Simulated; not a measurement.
Runs of the program on Te2Mo. The structure is hexagonal, space group P6_3/mmc (No. 194). Conventional cell: a = 3.518 Å, b = 3.518 Å, c = 13.974 Å, α = 90.00°, β = 90.00°, γ = 120.00°. Te (site symmetry 3m) has 3 Mo at 2.72 Å as nearest neighbours. Around Mo (site symmetry -6m2) lie 6 Te at 2.72 Å.

| task | level | spin | cell | cutoff (eV) | points for each segment of the path | gap on the mesh (eV) | pressure (GPa) | V0 of scaled cells (Å³/atom) | B0 (GPa) |
| --- | --- | --- | --- | --- | --- | --- | --- | --- | --- |
| equation of state | LDA | SOC, no magnetisation | as given | 420 | - | - | - | 24.26 | 109 |
| equation of state | r2SCAN+D3(BJ) | off | as given | 500 | - | - | - | 25.10 | (c) |
| band structure | r2SCAN | off | as given | 500 | 14 | 0.89 | (b) | - | - |
| equation of state | PBEsol | SOC, no magnetisation | as given | 420 | - | - | - | (a) | 104 |
| relaxation of cell and atoms | exchange-only PBE | off | relaxed | 420 | - | 0.72 | 0.0 | - | - |

Alike in all rows: potentials or basis built-in PAW; k mesh 9 × 9 × 2; smearing fermi-dirac 0.05 eV.

Estimate the missing entries.

(a) 24.71; (b) 2.2; (c) 103.

Caveats: the cell was scaled at fixed shape and fractional positions, which overstates the stiffness of a crystal with free parameters, most of all of layers and chains (some runs); spin-orbit coupling is left out, which moves the levels of the heavy elements (some runs); the PAW data sets come from PBE, with cores solved anew for the run's functional, which leaves a small shift of forces and pressure (some runs); the PAW data sets were made with another functional, which shifts forces and pressure a little (some runs); the k mesh misses the band edges, so the gap on the mesh is wider than the one along the path (some runs); this functional lacks dispersion, which binds the layers, so the pressure and a relaxed spacing across them are unreliable (some runs); the volume moved by over 15 % (some runs).

A k mesh can miss the band edges, and rows without SOC leave out spin-orbit coupling on Mo, Te.

Runs at the PBE level aren't shown here.

Time and hardware: 5 timed runs behind this (inputs of 6 atoms) needed 33 s to 5.5 min of wall time each (median 2.3 min), on 2 threads of Arm Neoverse V1. Among them: r2SCAN band structure, 33 s; r2SCAN+D3(BJ) equation of state, 92 s; LDA equation of state with spin-orbit coupling, 5.5 min; PBEsol equation of state with spin-orbit coupling, 5.5 min. This isn't a like-for-like benchmark. The hosts were shared with other jobs. The program was a development build.
